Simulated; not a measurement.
Crystal: NiTe2 (Melonite).

```
Te Ni
1.0
     3.86100    0.00000    0.00000
    -1.93050    3.34372    0.00000
     0.00000    0.00000    5.29700
Te Ni
2 1
Cartesian
  1.9305 1.1146 3.9727
  0.0000 2.2291 1.3242
  0.0000 0.0000 0.0000
```

Base run:

```yaml
Program: an electronic-structure code
Functional: PBE
Potentials_or_basis: built-in PAW
Cutoff: "420 eV (not typed: the program's choice for these potentials)"
k_mesh: 8 × 8 × 5
Occupations: gaussian, width 0.012 eV
Spin: collinear spin, ferromagnetic start
Starting_moments: "[0.0, 0.0, 1.0] μB"
```

Its results: band gap on the k mesh none (metal or under the smearing width); pressure 1.0 GPa; net moment 0.12 μB per cell; site moments Te +0.01; Ni +0.07 μB; largest force 0.006 eV/Å.

Problem. The run is repeated on the same cell with these changes: functional from PBE to r2SCAN; cutoff from 420 eV (not typed: the program's choice for these potentials) to 500 eV (not typed: the program's choice for these potentials); occupations from gaussian, width 0.012 eV to fermi-dirac, width 0.05 eV. What comes out?

Solution. Band gap on the k mesh none (metal or under the smearing width); pressure 0.1 GPa; net moment 0.24 μB per cell; site moments Te -0.00; Ni +0.23 μB; largest force 0.218 eV/Å.

Caveats: the magnetic or orbital state may not be the lowest (some runs); spin-orbit coupling is left out, which moves the levels of the heavy elements (some runs); the PAW data sets come from PBE, with cores solved anew for the run's functional, which leaves a small shift of forces and pressure (some runs).

Wall-clock times with 3 atoms in the input: PBE single point, 5.2 s; r2SCAN band structure, 26 s. They ran on 2 threads of Intel Xeon Platinum 8488C (Sapphire Rapids). Launch command: `dft run input.yaml --threads 2 --pin off --max-ram 5632MiB --backend cpu --events-out ev --progress --plain --runs-dir out`. The times give a sense of scale, and aren't a controlled comparison. The hosts were shared, and the program was a development build.
